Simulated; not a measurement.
The system is CaCo2As2.

```xyz
5
Lattice="-2.0044 2.0044 5.0470 2.0044 -2.0044 5.0470 2.0044 2.0044 -5.0470" Properties=species:S:1:pos:R:3 pbc="T T T"
As    0.0000    0.0000    6.4250
As    0.0000    0.0000    3.6690
Co    2.0044    0.0000    2.5235
Co    0.0000    2.0044    2.5235
Ca    0.0000    0.0000    0.0000
```

The cell is a database's computed one.

Base run:

- Program: an electronic-structure code
- Functional: PBE
- Potentials or basis: built-in PAW
- Cutoff: 420 eV (not typed: the program's choice for these potentials)
- k mesh: 7 × 7 × 7
- Occupations: fermi-dirac, width 0.05 eV
- Spin: non-collinear spin, ferromagnetic start, spin-orbit coupling
- Starting moments: [[0.0, 0.0, 0.0], [0.0, 0.0, 0.0], [1.155, 1.155, 1.155], [1.155, 1.155, 1.155], [0.0, 0.0, 0.0]] μB

Its results: band gap on the k mesh none (metal or under the smearing width); pressure 2.5 GPa; largest force 0.376 eV/Å.

The run is repeated on the same cell with these changes: functional from PBE to PBEsol; spin from non-collinear spin, ferromagnetic start, spin-orbit coupling to no spin polarisation; potential files from those of the base run to others of the same set. What comes out?

Band gap on the k mesh none (metal or under the smearing width); pressure -3.2 GPa; largest force 0.079 eV/Å.

Several settings changed at once, so the effect can't be laid on one alone.

Caveats: the thresholds are loose for stress (some runs); the PAW data sets come from PBE, with cores solved anew for the run's functional, which leaves a small shift of forces and pressure (some runs).

Wall-clock times with 5 atoms in the input: PBEsol single point, 4.3 s; PBE band structure with spin-orbit coupling, 7.2 min. They ran on 2 threads of Arm Neoverse V2. Launch command: `dft run input.yaml --threads 2 --pin off --max-ram 5632MiB --backend cpu --events-out ev --progress --plain --runs-dir out`. Each time covers all that its run computed. The hosts were shared, so the times are rough. The program was a development build.
